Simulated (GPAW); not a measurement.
Runs of GPAW 26.7.0 on TePtSe. Symmetry: P3m1, No. 156, trigonal system. Conventional cell: a = 3.908 Å, b = 3.908 Å, c = 5.342 Å, α = 90.00°, β = 90.00°, γ = 120.00°. Pt (site symmetry 3m) has 3 Se at 2.59 Å and 3 Te at 2.65 Å as nearest neighbours. Se (site symmetry 3m) is surrounded by 3 Pt at 2.59 Å. Te (site symmetry 3m) has 3 Pt at 2.65 Å as nearest neighbours. The cell comes from a database or a generator and needn't be the stable form of this composition.

```csv
level,potentials or basis,spin,U,gap on the mesh (eV),pressure (GPa),moment (μB),largest force (eV/Å)
LDA+U,"the program's PAW data sets (release 1.2.1) made for this functional, pw","collinear, ferromagnetic start",Pt d U = 5 eV,none,-6.1,0.00,(b)
LDA+U,"the program's PAW data sets (release 1.2.1) made for this functional, pw","collinear, zero start",Pt d U = 8 eV,none,-6.7,0.00,(c)
LDA+U,"the program's PAW data sets (release 1.2.1) made for this functional, pw","collinear, random start",Pt d U = 8 eV,none,-6.6,0.07,0.27
PBEsol+U,"PAW data sets generated in the run's folder for this functional, pw","collinear, ferromagnetic start",Pt d U = 6 eV,none,(a),0.00,0.06
```

Alike in all rows: task single point; cell as given; k mesh 6 × 6 × 4; cutoff (eV) 600; smearing gaussian 0.05 eV.

Task: Estimate the missing entries.

Result: (a) -3.9; (b) 0.25; (c) 0.28.

A k mesh can miss the band edges, and the runs leave out spin-orbit coupling on Pt, Se, Te.

A gap of «none» marks a metal or a gap under the smearing width.

Wall time of the runs with 3 atoms in the input: LDA+U single point (3 runs), 24 to 70 s each; PBEsol+U single point, 31 s. They ran on one thread of AMD EPYC 9R45 (Zen 5) or Arm Neoverse V1. This isn't a like-for-like benchmark. The hosts were shared with other jobs.
